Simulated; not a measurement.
# SiO2 with an O vacancy: Gradients around a point defect

Defect: an O vacancy, cell charge +2, 47 atoms; a supercell of SiO2 (space group P2_1) built from a Materials Project structure (computed, not necessarily an observed phase), with the ions relaxed around the defect (PBE).

```xyz
47
Lattice="-7.7379 8.4647 4.5616 2.6357 -8.4647 4.5616 7.7379 8.4647 -4.5616" Properties=species:S:1:pos:R:3 pbc="T T T"
Si    2.3630    8.0353    1.6530
Si    7.4111   -0.5560    1.6574
Si    2.4566   -0.5943    1.4351
Si   -0.1312   -0.5415    6.1981
Si    0.4222    4.3846    2.9830
Si    2.8002    3.7233   -1.6351
Si    8.0190    3.7179   -1.5511
Si    2.7708   12.1466   -1.6263
Si   -0.2007   -0.1755    3.1009
Si   -2.7297    0.6094    7.5942
Si   -0.2071    9.0207    3.2395
Si    4.8362    0.5337    3.1737
Si    2.9535    4.9054    1.2923
Si   -2.3188   13.2364    1.5511
Si   -4.9154    4.7098    5.9408
Si   -2.4139    4.7401    1.4802
O     3.4647    0.2984    2.3202
O    -1.5951    8.4595    2.5907
O     3.5728    8.9047    2.2961
O     6.0290    8.3875   -1.8837
O    -0.9976    4.5698    2.3636
O    -3.4717    4.2058    6.4806
O    -0.9298   13.0962    2.3684
O     4.3046    4.2833    1.8965
O     2.4446   -0.2259   -0.1305
O     0.1986   -0.0484    4.6155
O     2.0128    8.4781    0.1345
O     7.5188    0.2800    0.2881
O     1.6552    4.1301    2.0499
O    -3.4985   12.3306    2.1532
O    -6.1093    3.9120    6.7036
O    -3.4986    3.8262    2.2295
O    -2.4829    2.1757    7.9287
O    -0.1325   10.6186    2.9962
O     5.1536    2.1126    3.1920
O     0.6076    4.2571    4.5358
O     2.8164    4.6557   -0.2933
O     0.5319   -4.2070    4.5355
O    -5.0166    4.4987    4.3339
O     1.0273    8.1950    2.5795
O     6.0477   -0.2976    2.4573
O     0.8999   -0.2304    1.9919
O    -1.5733    0.0438    6.5855
O     2.7787    6.4573    1.6809
O     5.0076    6.3279   -3.1661
O     2.6660   -2.1635    1.7007
O    -2.7966    6.3079    1.5433
```

Atoms are numbered from 1 in the order listed; like atoms form one site, named after its first atom.

The vacancy sits at fractional position (0.4586, 0.4998, 0.2923).

All values are calculated (DFT, PBE, plane waves and PAW, scalar-relativistic, 420 eV cutoff, Γ-centred 3×4×3 k-points, Fermi–Dirac smearing 0.01 eV, cell charge +2), not measured.

C_Q = eQV_zz/h, which is 24.18 MHz for Q = 1 b and V_zz = 10²¹ V/m²; η = (V_xx − V_yy)/V_zz.

Moments used: Q(17O) = -25.58 mb. A dash for C_Q marks nuclei without such a moment.

The last gradient column comes from a run on the pure host: its own cell of 12 atoms at the same lattice, PBE, 6×3×6 k-points, ions relaxed with PBE. Small differences can come from the two k-meshes.

Problem. What gradients do the nuclei at and around the defect feel?

Solution. The run is not spin-polarised.

```tsv
site	atoms alike	distance (Å)	to the next image (Å)	V_zz (10²¹ V/m²)	η	C_Q (MHz)	V_zz (η) in the pure host
Si5	1	2.29	8.05	11.89	0.05	–	0.28 (0.19)
Si9	1	2.31	8.07	11.55	0.02	–	0.22 (0.24)
O36	1	2.67	7.33	10.26	0.45	-6.35	10.60 (0.06)
O26	1	2.69	7.39	9.95	0.45	-6.16	10.60 (0.06)
O42	1	2.72	7.87	9.97	0.40	-6.16	10.40 (0.09)
O21	1	2.74	7.34	10.59	0.48	-6.55	10.60 (0.05)
O31	1	5.84	5.88	10.51	0.06	-6.50	10.40 (0.09)
Si1	1	6.43	6.48	-0.86	0.93	–	0.28 (0.19)
```

The nearest sites are listed, then the nearest (where missing) and the farthest of each element: 8 of 47 sites, with |V_zz| up to 10.78 on the others.

Against the pure host, among the host's own atoms, the gradient tensor moves most on Si5 at 2.29 Å, by 11.72 along its most changed direction (V_zz from 0.28 to 11.89); on Si1, the farthest listed (6.43 Å), it moves by 0.76. On Si1 the largest value lies along another axis than in the host, so the two V_zz can't be compared directly.

The defect repeats with the cell of 47 atoms, so it feels its images. O31 and Si1 lie about as near to a second image as to the first, so V_zz and η there (zeros too) aren't those beside a lone defect. A uniform background compensates the cell's charge. Where η is near 1 the sign of V_zz means little.

Of two timed runs behind this (inputs of 12 to 47 atoms), the shorter took 2.4 min of wall time and the longer 39 min, on 1 to 4 threads of Arm Neoverse N1 or Arm Neoverse V2. Launch command of the longer: `dft run input.yaml --threads 4 --pin off --max-ram 8192MiB --backend cpu --events-out ev --progress --plain --runs-dir out`. The machines were shared, so the times are rough. The program was a development build.
